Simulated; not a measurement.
Runs of the program on TaS2. Symmetry: R3m, No. 160, trigonal system. The conventional cell has a = 3.338 Å, b = 3.338 Å, c = 18.985 Å, α = 90.00°, β = 90.00°, γ = 120.00°. Ta (site symmetry 3m) has 6 S at 2.47 Å as nearest neighbours. S (site symmetry 3m) is surrounded by 3 Ta at 2.47 Å. S (site symmetry 3m) is surrounded by 3 Ta at 2.47 Å. Measurements of this composition are mostly on another form, of space group No. 194.

```csv
screening (1/Å),share of exact exchange,gap on the mesh (eV),pressure (GPa),largest force (eV/Å)
0.15,0.25,none,-1.5,0.26
0.1,0.25,none,-1.6,0.26
0.2,0.3,none,-1.9,0.32
0.3,0.25,none,-1.1,0.22
0.2,0.2,none,-0.9,(a)
0.2,0.5,none,-3.9,0.58
0.2,0.25,none,-1.4,(b)
0.2,0.15,none,(c),0.11
0.2,0.1,none,(d),0.04
0.2,0.05,none,0.7,0.05
0.2,0.4,none,-2.9,0.45
```

Alike in all rows: task single point; level HSE06 form with a typed share of exact exchange; potentials or basis built-in PAW; no spin polarisation; cell as given; k mesh 5 × 5 × 5; cutoff (eV) 420; smearing fermi-dirac 0.05 eV; the mesh is coarse, so values aren't converged.

Fill in the values left out.

(a) 0.18; (b) 0.25; (c) -0.4; (d) 0.2.

Caveats: all runs use coarse meshes; the PAW data sets come from PBE, with cores solved anew for the run's functional, which leaves a small shift of forces and pressure; the thresholds are loose for stress.

A k mesh can miss the band edges, and the runs leave out spin-orbit coupling on Ta.

A gap of «none» marks a metal or a gap under the smearing width.

Time and hardware: 11 timed runs behind this (inputs of 3 atoms) took 36 to 62 s of wall time each (median 48 s), on 2 threads of AMD EPYC 7R13 (Zen 3) or Intel Xeon 6975P-C (Granite Rapids). Launch command: `dft run input.yaml --threads 2 --pin off --max-ram 5632MiB --backend cpu --events-out ev --progress --plain --runs-dir out`. The hosts were shared, so the times are rough. The program was a development build.
